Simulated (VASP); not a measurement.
# NbH2 (Fm-3m) in VASP: further runs

The runs below take NbH2 through single point, with PBE.

Program: VASP 6.6.1. These are calculated values, not measurements. Logs are shortened: lines on timing, memory, paths and dates and some standing lists are left out, and cuts for length are marked.

## (1) The crystal as given

It takes space group Fm-3m (No. 225, cubic). The conventional cell has a = 4.563 Å, b = 4.563 Å, c = 4.563 Å, α = 90.00°, β = 90.00°, γ = 90.00°. Nb (site symmetry m-3m) is surrounded by 8 H at 1.98 Å. H (site symmetry -43m) has 4 Nb at 1.98 Å as nearest neighbours.

## (2) Single point, PBE

Input file INCAR:

```
SYSTEM = NbH2
PREC     = Accurate       ! precision mode
ENCUT    = 450            ! plane-wave cutoff, eV
EDIFF    = 1E-4           ! SCF threshold, eV
ISMEAR   = 1              ! smearing method
SIGMA    = 0.15           ! smearing width, eV
LREAL    = .FALSE.        ! projectors in reciprocal space
LASPH    = .TRUE.         ! aspherical terms in the spheres
NELM     = 100            ! most SCF steps
ALGO     = Normal         ! electronic algorithm
ISIF     = 2              ! what is computed and relaxed
LWAVE    = .FALSE.        ! write WAVECAR
LCHARG   = .FALSE.        ! write CHGCAR
GGA      = PE             ! functional
ADDGRID  = .FALSE.
```

Input file KPOINTS:

```
Automatic mesh
0
G
  11 11 11
  0 0 0
```

Input file POSCAR:

```
NbH2
1.0
    0.0000000000      2.2815000000      2.2815000000
    2.2815000000      0.0000000000      2.2815000000
    2.2815000000      2.2815000000      0.0000000000
Nb H
1 2
Direct
    0.0024570000     -0.0038000000      0.0209360000
    0.7672060000      0.7617910000      0.7088750000
    0.2412590000      0.2701910000      0.2390720000
```

Potentials or basis: VASP PAW PBE potentials, release 64 (Nb_sv, H).

On the command line:

```sh
$ cat potpaw_PBE.64/Nb_sv/POTCAR potpaw_PBE.64/H/POTCAR > POTCAR
$ mpirun -np 1 vasp_std > vasp.out
```

OUTCAR:

```text
SYSTEM = NbH2
   PREC = Accurate
   ENCUT = 450
   EDIFF = 1E-4
   ISMEAR = 1
   LREAL = .FALSE.
   LASPH = .TRUE.
   NELM = 100
   ISIF = 2
   GGA = PE

 Found    666 irreducible k-points:

 Following reciprocal coordinates:
            Coordinates               Weight
  0.000000  0.000000  0.000000      1.000000
  0.090909  0.000000  0.000000      2.000000
  0.000000  0.090909  0.000000      2.000000
  0.000000  0.000000  0.090909      2.000000
  0.090909  0.090909  0.090909      2.000000
  0.181818  0.000000  0.000000      2.000000
   k-points           NKPTS =    666   k-points in BZ     NKDIM =    666   number of bands    NBANDS=     11
   number of dos      NEDOS =    301   number of ions     NIONS =      3
   total plane-waves  NPLWV =  13824
   dimension x,y,z NGX =    24 NGY =   24 NGZ =   24
   dimension x,y,z NGXF=    48 NGYF=   48 NGZF=   48
   ions per type =               1   2
   NGX,Y,Z   is equivalent  to a cutoff of  12.37, 12.37, 12.37 a.u.
   NGXF,Y,Z  is equivalent  to a cutoff of  24.73, 24.73, 24.73 a.u.
 SYSTEM =  NbH2
   PREC   = accura    normal or accurate (medium, high low for compatibility)
   ISTART =      0    job   : 0-new  1-cont  2-samecut
   ICHARG =      2    charge: 1-file 2-atom 10-const
   ISPIN  =      1    spin polarized calculation?
   LNONCOLLINEAR =      F non collinear calculations
   LSORBIT =      F    spin-orbit coupling
   LASPH  =      T    aspherical Exc in radial PAW
   ENCUT  =  450.0 eV  33.07 Ry    5.75 a.u.   5.58  5.58  5.58*2*pi/ulx,y,z
   NELM   =    100;   NELMIN=  2; NELMDL= -5     # of ELM steps
   EDIFF  = 0.1E-03   stopping-criterion for ELM
   LREAL  =      F    real-space projection
   EDIFFG = 0.1E-02   stopping-criterion for IOM
   NSW    =      0    number of steps for IOM
   IBRION =     -1    ionic relax: 0-MD 1-quasi-New 2-CG
   NFREE  =      0    steps in history (QN), initial steepest desc. (CG)
   ISIF   =      2    stress and relaxation
   ISYM   =      2    0-nonsym 1-usesym 2-fastsym
   POTIM  = 0.5000    time-step for ionic-motion
   TEBEG  =    0.0;   TEEND  =   0.0 temperature during run
   PSTRESS=    0.0 pullay stress
   NELECT =      15.0000    total number of electrons
   NUPDOWN=      -1.0000    fix difference up-down
   EMIN   =  10.00;   EMAX   =-10.00  energy-range for DOS
   EFERMI =   0.00;   METHOD = LEGACY
   ISMEAR =     1;   SIGMA  =   0.15  broadening in eV -4-tet -1-fermi 0-gaus
   EFERMI_NEDOS =   21; number of points for ismear=-14 and -15
   IALGO  =     38    algorithm
   IMIX   =      4    mixing-type and parameters
     AMIX     =   0.40;   BMIX     =  1.00
     AMIX_MAG =   1.60;   BMIX_MAG =  1.00
  volume/ion in A,a.u.               =       7.92        53.43
  Fermi-wavevector in a.u.,A,eV,Ry     =   1.404564  2.654241 26.841563  1.972799
  Thomas-Fermi vector in A             =   2.527113
   LORBIT       =      0    0 simple, 1 ext, 2 COOP (PROOUT), +10 PAW based schemes
   GGA     = PE    functional components
   LHFCALC =     F    Hartree Fock is set to
   AEXX    =    0.0000 exact exchange contribution
   IVDW    =     0    specifies the selected vdW correction
   LEPSILON=     F    determine dielectric tensor
   LRPA    =     F    only Hartree local field effects (RPA)
 non-spin polarized calculation
 Methfessel and Paxton  Order N= 1 SIGMA  =   0.15
  energy-cutoff  :      450.00
  volume of cell :       23.75
 maximum number of plane-waves:       532
   NGX = 11   NGY = 11   NGZ = 11

 number of electron      15.0000000 magnetization

 Free energy of the ion-electron system (eV)
  ---------------------------------------------------
  ext. energy  EPLUGINS =         0.00000000
  ---------------------------------------------------
  free energy    TOTEN  =       -17.62376432 eV

  energy without entropy =      -17.62288085  energy(sigma->0) =      -17.62346983

 E-fermi :   9.9983     XC(G=0): -12.0147

 val. band max:        9.9961076801   @ k =   0.2727  -0.0909  -0.2727
 cond. band min:       9.9987532388   @ k =   0.1818  -0.3636  -0.0909
 fundamental gap:      0.0026455588
 Fermi energy:         9.9982857627

 k-point     1 :       0.0000    0.0000    0.0000
  band No.  band energies     occupation
      1     -45.4713      2.00000
      2     -21.2611      2.00000
      3     -21.2430      2.00000
      4     -21.2330      2.00000
      5      -0.7241      2.00000
      6       7.5531      2.00000
      7       8.6294      2.00000
      8       8.6542      2.00000
      9       9.8698      2.00638
     10      11.2037     -0.00000
     11      11.2093     -0.00000

 k-point     2 :       0.0909    0.0000    0.0000
  band No.  band energies     occupation
      1     -45.4647      2.00000
      2     -21.2940      2.00000
      3     -21.2637      2.00000
      4     -21.2491      2.00000
      5      -0.5084      2.00000
      6       6.7472      2.00000
      7       8.6328      2.00000
      8       8.7419      2.00000
      9      11.0488     -0.00000
     10      11.1217     -0.00000
     11      11.1290     -0.00000

 k-point     3 :       0.0000    0.0909    0.0000
  band No.  band energies     occupation
      1     -45.4646      2.00000
      2     -21.3046      2.00000
      3     -21.2629      2.00000
      4     -21.2406      2.00000
      5      -0.4986      2.00000
      6       6.6936      2.00000
      7       8.6518      2.00000
      8       8.7651      2.00000
      9      11.0562     -0.00000
     10      11.1166     -0.00000
     11      11.1536     -0.00000

 k-point     4 :       0.0000    0.0000    0.0909
  band No.  band energies     occupation
      1     -45.4646      2.00000
      2     -21.3188      2.00000
      3     -21.2500      2.00000
      4     -21.2399      2.00000
      5      -0.4917      2.00000
      6       6.6262      2.00000
      7       8.7460      2.00000
      8       8.7631      2.00000
      9      11.0802     -0.00000
     10      11.1113     -0.00000
     11      11.1211     -0.00000

 k-point     5 :       0.0909    0.0909    0.0909
  band No.  band energies     occupation
      1     -45.4647      2.00000
      2     -21.2991      2.00000
      3     -21.2651      2.00000
      4     -21.2431      2.00000
      5      -0.5044      2.00000
      6       6.7179      2.00000
      7       8.6590      2.00000
      8       8.7465      2.00000
      9      11.0508     -0.00000
     10      11.1192     -0.00000
     11      11.1344     -0.00000

 k-point     6 :       0.1818    0.0000    0.0000
  band No.  band energies     occupation
      1     -45.4469      2.00000
      2     -21.4397      2.00000
      3     -21.2841      2.00000
      4     -21.2674      2.00000
      5       0.0730      2.00000
      6       5.5983      2.00000
      7       8.8467      2.00000
      8       8.9572      2.00000
      9      10.9987     -0.00000
     10      11.0336     -0.00000
     11      12.9307     -0.00000

 [... further k-points ...]

------------------------ aborting loop because EDIFF is reached ----------------------------------------

  FORCE on cell =-STRESS in cart. coord.  units (eV):
  Direction    XX          YY          ZZ          XY          YZ          ZX
  --------------------------------------------------------------------------------------
  -------------------------------------------------------------------------------------
  Total        0.0531195     -0.0229349      0.0935636      0.3332028     -0.5133471     -0.1548038
  in kB        3.5832153     -1.5470902      6.3114088     22.4764552    -34.6282315    -10.4424080
  external PRESSURE =       2.7825113 kB  Pullay stress =       0.0000000 kB

 VOLUME and BASIS-vectors are now :
 -----------------------------------------------------------------------------
  energy-cutoff  :      450.00
  volume of cell :       23.75
      direct lattice vectors                 reciprocal lattice vectors
     0.000000000  2.281500000  2.281500000    -0.219154065  0.219154065  0.219154065
     2.281500000  0.000000000  2.281500000     0.219154065 -0.219154065  0.219154065
     2.281500000  2.281500000  0.000000000     0.219154065  0.219154065 -0.219154065

 POSITION                                       TOTAL-FORCE (eV/Angst)
 -----------------------------------------------------------------------------------
      2.32060      0.05337      2.27844        -0.646805     -1.028840      0.628580
      3.35532      3.36768      3.48841         0.679445      0.634532     -0.559391
      1.16188      1.09588      1.16687        -0.032640      0.394308     -0.069189
 -----------------------------------------------------------------------------------
    total drift:                               -0.000024     -0.000105      0.000079

  FREE ENERGIE OF THE ION-ELECTRON SYSTEM (eV)
  ---------------------------------------------------
  free  energy   TOTEN  =       -17.6237643196 eV

  energy  without entropy=      -17.6228808486  energy(sigma->0) =      -17.62346983
```

Run time: 81 s. Hardware: 1 thread of Intel Xeon Platinum 8259CL at 2.50GHz (Skylake/Cascade Lake), shared host; peak memory 0.27 GiB.

These settings aren't checked as converged: the numbers below hold their error.

What came out:

| Quantity | Value |
| --- | --- |
| Free energy | -17.6238 eV |
| Pressure | 0.3 GPa |
| Largest force | 1.368 eV/Å |
| Band gap on the k mesh | none (metal or under the smearing width) |

## (3) Single point, PBE

Edit INCAR of step 2 so:

```diff
@@ -3,3 +3,3 @@
 ENCUT    = 450            ! plane-wave cutoff, eV
-EDIFF    = 1E-4           ! SCF threshold, eV
+EDIFF    = 1E-5           ! SCF threshold, eV
 ISMEAR   = 1              ! smearing method
```

KPOINTS is that of step 2.

Input file POSCAR:

```
NbH2
1.0
    0.0000000000      2.2815000000      2.2815000000
    2.2815000000      0.0000000000      2.2815000000
    2.2815000000      2.2815000000      0.0000000000
Nb H
1 2
Direct
    0.0000000000      0.0000000000      0.0000000000
    0.7500000000      0.7500000000      0.7500000000
    0.2500000000      0.2500000000      0.2500000000
```

Potentials or basis: VASP PAW PBE potentials, release 64 (Nb_sv, H).

On the command line:

```sh
$ cat potpaw_PBE.64/Nb_sv/POTCAR potpaw_PBE.64/H/POTCAR > POTCAR
$ mpirun -np 1 vasp_std > vasp.out
```

Wall time 10 s (1 thread of Intel Xeon Platinum 8259CL at 2.50GHz (Skylake/Cascade Lake), shared host); peak memory 0.14 GiB.

These settings aren't checked as converged: the numbers below hold their error.

Results:

```yaml
Free_energy: -17.7231 eV
Pressure: -1.3 GPa
Band_gap_on_the_k_mesh: none (metal or under the smearing width)
```

## (4) Single point, PBE

INCAR is that of step 3.

KPOINTS is that of step 3.

Input file POSCAR:

```
NbH2
1.0
    0.0000000000      2.2815000000      2.2815000000
    2.2815000000      0.0000000000      2.2815000000
    2.2815000000      2.2815000000      0.0000000000
Nb H
1 2
Direct
    0.0024570000     -0.0038000000      0.0209360000
    0.7672060000      0.7617910000      0.7088750000
    0.2412590000      0.2701910000      0.2390720000
```

On the command line:

```sh
$ cat potpaw_PBE.64/Nb_sv/POTCAR potpaw_PBE.64/H/POTCAR > POTCAR
$ mpirun -np 1 vasp_std > vasp.out
```

Run time: 85 s. Hardware: 1 thread of Intel Xeon Platinum 8259CL at 2.50GHz (Skylake/Cascade Lake), shared host; peak memory 0.27 GiB.

The run converged, but some of its settings lie outside the range that counts as converged, so its numbers aren't taken as properties of the crystal.

What came out:

* Free energy: -17.6238 eV
* Pressure: 0.2 GPa
* Largest force: 1.369 eV/Å
* Band gap on the k mesh: none (metal or under the smearing width)

## (5) Single point, PBE

Edit INCAR of step 4 so:

```diff
@@ -3,3 +3,3 @@
 ENCUT    = 450            ! plane-wave cutoff, eV
-EDIFF    = 1E-5           ! SCF threshold, eV
+EDIFF    = 1E-6           ! SCF threshold, eV
 ISMEAR   = 1              ! smearing method
@@ -14,2 +14,2 @@
 GGA      = PE             ! functional
-ADDGRID  = .FALSE.
+ADDGRID  = .TRUE.
```

KPOINTS is that of step 4.

Input file POSCAR:

```
NbH2
1.0
    0.0000000000      2.2815000000      2.2815000000
    2.2815000000      0.0000000000      2.2815000000
    2.2815000000      2.2815000000      0.0000000000
Nb H
1 2
Direct
    0.0000000000      0.0000000000      0.0000000000
    0.7500000000      0.7500000000      0.7500000000
    0.2500000000      0.2500000000      0.2500000000
```

On the command line:

```sh
$ cat potpaw_PBE.64/Nb_sv/POTCAR potpaw_PBE.64/H/POTCAR > POTCAR
$ mpirun -np 1 vasp_std > vasp.out
```

Wall time 14 s (1 thread of Intel Xeon Platinum 8259CL at 2.50GHz (Skylake/Cascade Lake), shared host); peak memory 0.21 GiB.

The run converged, but some of its settings lie outside the range that counts as converged, so its numbers aren't taken as properties of the crystal.

What came out:

```
Free energy            : -17.7231 eV
Pressure               : -1.2 GPa
Band gap on the k mesh : none (metal or under the smearing width)
```

## (6) Single point, PBE

INCAR is that of step 5.

KPOINTS is that of step 5.

Input file POSCAR:

```
NbH2
1.0
    0.0000000000      2.2815000000      2.2815000000
    2.2815000000      0.0000000000      2.2815000000
    2.2815000000      2.2815000000      0.0000000000
Nb H
1 2
Direct
    0.0024570000     -0.0038000000      0.0209360000
    0.7672060000      0.7617910000      0.7088750000
    0.2412590000      0.2701910000      0.2390720000
```

Potentials or basis: VASP PAW PBE potentials, release 64 (Nb_sv, H).

On the command line:

```sh
$ cat potpaw_PBE.64/Nb_sv/POTCAR potpaw_PBE.64/H/POTCAR > POTCAR
$ mpirun -np 1 vasp_std > vasp.out
```

OUTCAR:

```text
SYSTEM = NbH2
   PREC = Accurate
   ENCUT = 450
   EDIFF = 1E-6
   ISMEAR = 1
   LREAL = .FALSE.
   LASPH = .TRUE.
   NELM = 100
   ISIF = 2
   GGA = PE

 Found    666 irreducible k-points:

 Following reciprocal coordinates:
            Coordinates               Weight
  0.000000  0.000000  0.000000      1.000000
  0.090909  0.000000  0.000000      2.000000
  0.000000  0.090909  0.000000      2.000000
  0.000000  0.000000  0.090909      2.000000
  0.090909  0.090909  0.090909      2.000000
  0.181818  0.000000  0.000000      2.000000
[... 162 lines left out ...]
  FORCE on cell =-STRESS in cart. coord.  units (eV):
  Direction    XX          YY          ZZ          XY          YZ          ZX
  --------------------------------------------------------------------------------------
  -------------------------------------------------------------------------------------
  Total        0.0592769     -0.0173486      0.0998929      0.3358914     -0.5181571     -0.1557931
  in kB        3.9985725     -1.1702608      6.7383510     22.6578155    -34.9526924    -10.5091421
  external PRESSURE =       3.1888876 kB  Pullay stress =       0.0000000 kB

 VOLUME and BASIS-vectors are now :
 -----------------------------------------------------------------------------
  energy-cutoff  :      450.00
  volume of cell :       23.75
      direct lattice vectors                 reciprocal lattice vectors
     0.000000000  2.281500000  2.281500000    -0.219154065  0.219154065  0.219154065
     2.281500000  0.000000000  2.281500000     0.219154065 -0.219154065  0.219154065
     2.281500000  2.281500000  0.000000000     0.219154065  0.219154065 -0.219154065

 POSITION                                       TOTAL-FORCE (eV/Angst)
 -----------------------------------------------------------------------------------
      2.32060      0.05337      2.27844        -0.646940     -1.029012      0.628692
      3.35532      3.36768      3.48841         0.679818      0.634692     -0.559615
      1.16188      1.09588      1.16687        -0.032879      0.394320     -0.069077
 -----------------------------------------------------------------------------------
    total drift:                               -0.000017     -0.000024      0.000015

  FREE ENERGIE OF THE ION-ELECTRON SYSTEM (eV)
  ---------------------------------------------------
  free  energy   TOTEN  =       -17.6237616676 eV

  energy  without entropy=      -17.6228759216  energy(sigma->0) =      -17.62346642
```

OSZICAR:

```text
N       E                     dE             d eps       ncg     rms          rms(c)
DAV:   1     0.109135961907E+03    0.10914E+03   -0.75739E+03 14700   0.120E+03
DAV:   2    -0.133296725822E+02   -0.12247E+03   -0.11771E+03 16435   0.425E+02
DAV:   3    -0.187600934860E+02   -0.54304E+01   -0.51120E+01 22982   0.732E+01
DAV:   4    -0.190408021427E+02   -0.28071E+00   -0.27813E+00 20941   0.154E+01
DAV:   5    -0.190507464187E+02   -0.99443E-02   -0.99308E-02 23920   0.249E+00    0.947E+00
DAV:   6    -0.177782491937E+02    0.12725E+01   -0.24664E+00 23690   0.173E+01    0.296E+00
DAV:   7    -0.176266182512E+02    0.15163E+00   -0.54936E-01 23681   0.715E+00    0.830E-01
DAV:   8    -0.176237672496E+02    0.28510E-02   -0.31329E-02 21667   0.247E+00    0.270E-01
DAV:   9    -0.176237996345E+02   -0.32385E-04   -0.33777E-03 25582   0.631E-01    0.784E-02
DAV:  10    -0.176237637244E+02    0.35910E-04   -0.26957E-04 18109   0.183E-01    0.170E-02
DAV:  11    -0.176237632031E+02    0.52122E-06   -0.16721E-05 24160   0.441E-02    0.484E-03
DAV:  12    -0.176237616671E+02    0.15361E-05   -0.45287E-06 22895   0.276E-02    0.265E-03
DAV:  13    -0.176237616676E+02   -0.55115E-09   -0.10612E-07 11505   0.409E-03
   1 F= -.17623762E+02 E0= -.17623466E+02  d E =-.885746E-03
```

stdout:

```text
POSCAR found type information on POSCAR NbH
 POSCAR found :  2 types and       3 ions
 scaLAPACK will be used
 LDA part: xc-table for (Slater+PW92), standard interpolation
 POSCAR, INCAR and KPOINTS ok, starting setup
 FFT: planning ... GRIDC
 FFT: planning ... GRID_SOFT
 FFT: planning ... GRID
 WAVECAR not read
 entering main loop
```

It took 2 min on 1 thread of Intel Xeon Platinum 8259CL at 2.50GHz (Skylake/Cascade Lake), shared host; peak memory 0.34 GiB.

The run converged, but some of its settings lie outside the range that counts as converged, so its numbers aren't taken as properties of the crystal.

What came out:

| Property | Result |
| --- | --- |
| Free energy | -17.6238 eV |
| Pressure | 0.3 GPa |
| Largest force | 1.368 eV/Å |
| Band gap on the k mesh | none (metal or under the smearing width) |
